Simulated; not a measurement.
KBiF₆: K-39 nuclear quadrupole resonance

Cell: a computed structure from the Materials Project (it need not be an observed phase).

```
K Bi F
1.0
    -5.14612    5.14612    5.14612
     5.14612   -5.14612    5.14612
     5.14612    5.14612   -5.14612
K Bi F
4 4 24
Cartesian
  2.5731 2.5731 2.5731
  2.5731 -2.5731 2.5731
  2.5731 2.5731 -2.5731
  -2.5731 2.5731 2.5731
  0.0000 0.0000 0.0000
  0.0000 0.0000 5.1461
  5.1461 0.0000 0.0000
  0.0000 5.1461 0.0000
  1.5435 -0.6136 1.1521
  4.5325 3.9940 -1.5435
  3.9940 1.5435 0.6136
  0.6136 6.2982 3.6026
  3.9940 -1.5435 4.5325
  0.6136 3.9940 1.5435
  6.2982 3.6026 0.6136
  1.1521 1.5435 -0.6136
  -0.6136 1.1521 1.5435
  -1.5435 4.5325 3.9940
  1.5435 0.6136 3.9940
  3.6026 0.6136 6.2982
  3.6026 5.7597 3.9940
  0.6136 1.1521 6.6896
  1.1521 3.6026 4.5325
  4.5325 -1.1521 1.5435
  1.1521 6.6896 0.6136
  4.5325 1.1521 3.6026
  -1.1521 1.5435 4.5325
  3.9940 3.6026 5.7597
  5.7597 3.9940 3.6026
  6.6896 0.6136 1.1521
  3.6026 4.5325 1.1521
  1.5435 4.5325 -1.1521
```

Atom numbers follow the list; atoms alike are taken as one site, whose name carries the number of the first.

Level of theory: DFT, PBE, plane waves and PAW, scalar-relativistic, 420 eV cutoff, Γ-centred 4×4×4 k-points, Fermi–Dirac smearing 0.02 eV.

K-39: I = 3/2, Q = 60.30 mb (year-2017 value). Static lattice, zero field.

Q: At which frequencies do the K-39 NQR lines lie?

A: For I = 3/2 there is one line, ν = (|C_Q|/2)(1 + η²/3)^½.

```tsv
site	atoms	V_zz (10²¹ V/m²)	C_Q (MHz)	η	line frequencies (MHz)
K	1, 2, 3, 4	2.40	3.50	0.00	1.75
```

Q: And for ⁴¹K (I = 3/2, Q = 73.40 mb) on K?

A: C_Q scales with Q to 4.26 MHz, with lines at 2.13 MHz.

An axis of threefold or higher order runs through K, so V_zz lies along it and η is zero.

Cost: the run behind this (32 atoms in its input) took 66 s of wall time on one thread of Arm Neoverse V2. Command: `dft run input.yaml --threads 1 --pin off --max-ram 3072MiB --backend cpu --events-out ev --progress --plain --runs-dir out`. The host was shared with other jobs. The program was a development build.
